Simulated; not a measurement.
Gradients around a point defect in AlN with Ge replacing Al

Defect: Ge replacing Al, cell charge +1, 48 atoms; a supercell of AlN (wurtzite type, P6_3mc) built from a COD entry, with the ions relaxed around the defect (PBE).

```xyz
48
Lattice="9.3390 0.0000 0.0000 -3.1130 5.3919 0.0000 0.0000 0.0000 9.9620" Properties=species:S:1:pos:R:3 pbc="T T T"
Ge   -0.0014    1.7972    0.0017
Al   -0.0008    1.7970    4.9794
Al   -1.5788    4.4800    0.0101
Al   -1.5605    4.4908    4.9769
Al    3.1335    1.8134    0.0035
Al    3.1169    1.8005    4.9762
Al    1.5794    4.5027    0.0072
Al    1.5611    4.4950    4.9755
Al    6.2040    1.8060    0.0017
Al    6.2228    1.7983    4.9771
Al    4.6705    4.4721    0.0039
Al    4.6696    4.4903    4.9770
Al    1.5799    0.8889    2.5048
Al    1.5588    0.9008    7.4271
Al    0.0030    3.6196    2.5056
Al    0.0032    3.5955    7.4274
Al    4.6701    0.8998    2.4929
Al    4.6690    0.8978    7.4545
Al    3.1135    3.5941    2.4952
Al    3.1131    3.5953    7.4573
Al    7.7577    0.8844    2.5042
Al    7.7805    0.8972    7.4293
Al    6.2230    3.5927    2.4975
Al    6.2238    3.5934    7.4584
N    -0.0003    1.7972    1.8899
N    -0.0002    1.7972    6.8820
N    -1.5565    4.4932    1.8953
N    -1.5552    4.4939    6.8852
N     3.1116    1.7978    1.8944
N     3.1131    1.7976    6.8816
N     1.5557    4.4915    1.8973
N     1.5563    4.4929    6.8803
N     6.2271    1.7977    1.8932
N     6.2259    1.7968    6.8829
N     4.6711    4.4943    1.8953
N     4.6697    4.4936    6.8822
N     1.5535    0.8999    4.3912
N     1.5480    0.9040    9.3655
N    -0.0007    3.5912    4.3915
N     0.0001    3.5847    9.3659
N     4.6692    0.8985    4.3891
N     4.6634    0.8914    9.3636
N     3.1141    3.5952    4.3904
N     3.1143    3.5997    9.3656
N     7.7857    0.9009    4.3910
N     7.7940    0.9059    9.3661
N     6.2262    3.5942    4.3922
N     6.2260    3.5933    9.3667
```

Atoms are numbered from 1 in the order listed; like atoms form one site, named after its first atom.

The defect sits at fractional position (0.1110, 0.3333, 0.0002).

All values are calculated (DFT, PBE, plane waves and PAW, scalar-relativistic, 420 eV cutoff, Γ-centred 3×4×2 k-points, Fermi–Dirac smearing 0.01 eV, cell charge +1), not measured.

V_zz is the principal component of the electric field gradient with the largest magnitude, η = (V_xx − V_yy)/V_zz and C_Q = eQV_zz/h.

Moments used: Q(73Ge) = -196.0 mb; Q(14N) = 20.44 mb; Q(27Al) = 146.6 mb.

The last gradient column comes from a run on the pure host: its own cell of 4 atoms at the same lattice, PBE, 12×12×7 k-points, ions relaxed with PBE. Small differences can come from the two k-meshes. Its pressure is 4 GPa.

Problem. List the sites by distance from the defect with their parameters.

Solution. The run is not spin-polarised.

```json
{"site": "Ge", "atoms alike": "1", "distance (Å)": "0.00", "to the next image (Å)": "6.23", "V_zz (10²¹ V/m²)": "0.67", "η": "0.84", "C_Q (MHz)": "-3.19", "V_zz (η) in the pure host": "Al 0.48 (0.00)"}
{"site": "N46", "atoms alike": "1", "distance (Å)": "1.88", "to the next image (Å)": "6.50", "V_zz (10²¹ V/m²)": "3.96", "η": "0.06", "C_Q (MHz)": "1.96", "V_zz (η) in the pure host": "-0.017 (0.00)"}
{"site": "N40", "atoms alike": "1", "distance (Å)": "1.88", "to the next image (Å)": "4.80", "V_zz (10²¹ V/m²)": "3.97", "η": "0.07", "C_Q (MHz)": "1.96", "V_zz (η) in the pure host": "-0.017 (0.00)"}
{"site": "N38", "atoms alike": "1", "distance (Å)": "1.89", "to the next image (Å)": "4.80", "V_zz (10²¹ V/m²)": "3.97", "η": "0.08", "C_Q (MHz)": "1.96", "V_zz (η) in the pure host": "-0.017 (0.00)"}
{"site": "N25", "atoms alike": "1", "distance (Å)": "1.89", "to the next image (Å)": "6.51", "V_zz (10²¹ V/m²)": "3.78", "η": "0.01", "C_Q (MHz)": "1.87", "V_zz (η) in the pure host": "-0.017 (0.00)"}
{"site": "N26", "atoms alike": "1", "distance (Å)": "3.08", "to the next image (Å)": "6.88", "V_zz (10²¹ V/m²)": "0.018", "η": "0.87", "C_Q (MHz)": "0.009", "V_zz (η) in the pure host": "-0.017 (0.00)"}
{"site": "Al15", "atoms alike": "1", "distance (Å)": "3.10", "to the next image (Å)": "5.36", "V_zz (10²¹ V/m²)": "0.88", "η": "0.42", "C_Q (MHz)": "3.12", "V_zz (η) in the pure host": "0.48 (0.00)"}
{"site": "Al6", "atoms alike": "1", "distance (Å)": "5.87", "to the next image (Å)": "5.88", "V_zz (10²¹ V/m²)": "0.56", "η": "0.44", "C_Q (MHz)": "1.99", "V_zz (η) in the pure host": "0.48 (0.00)"}
{"site": "N41", "atoms alike": "1", "distance (Å)": "6.47", "to the next image (Å)": "6.47", "V_zz (10²¹ V/m²)": "0.039", "η": "1.00", "C_Q (MHz)": "0.019", "V_zz (η) in the pure host": "-0.017 (0.00)"}
```

The nearest sites are listed, then the nearest (where missing) and the farthest of each element: 9 of 48 sites, with |V_zz| up to 1.75 on the others.

Against the pure host, among the host's own atoms, the gradient tensor moves most on N40 at 1.88 Å, by 3.96 along its most changed direction (V_zz from -0.017 to 3.97); on N41, the farthest listed (6.47 Å), it moves by 0.06. On Al15 the largest value lies along another axis than in the host, so the two V_zz can't be compared directly.

The impurity has 4 N at 1.88–1.89 Å; also 1 N at 3.08 Å.

The defect repeats with the cell of 48 atoms, so it feels its images. Al6 and N41 lie about as near to a second image as to the first, so V_zz and η there (zeros too) aren't those beside a lone defect. The shape of the repeated cell lowers the symmetry of the defect's site from 3m to 1, so η and the spread among like neighbours partly reflect the cell. A uniform background compensates the cell's charge. The cell keeps the host's lattice, and with the defect in it the PBE pressure is 6 GPa (in a charged cell this depends on the convention for the mean potential).

Of two timed runs behind this (inputs of 4 to 48 atoms), the shorter needed 25 s of wall time and the longer 9 min, on one thread of Arm Neoverse N1 or Arm Neoverse V2. Launch command: `dft run input.yaml --threads 1 --pin off --max-ram 3072MiB --backend cpu --events-out ev --progress --plain --runs-dir out`. The machines were shared, and the program was a development build.
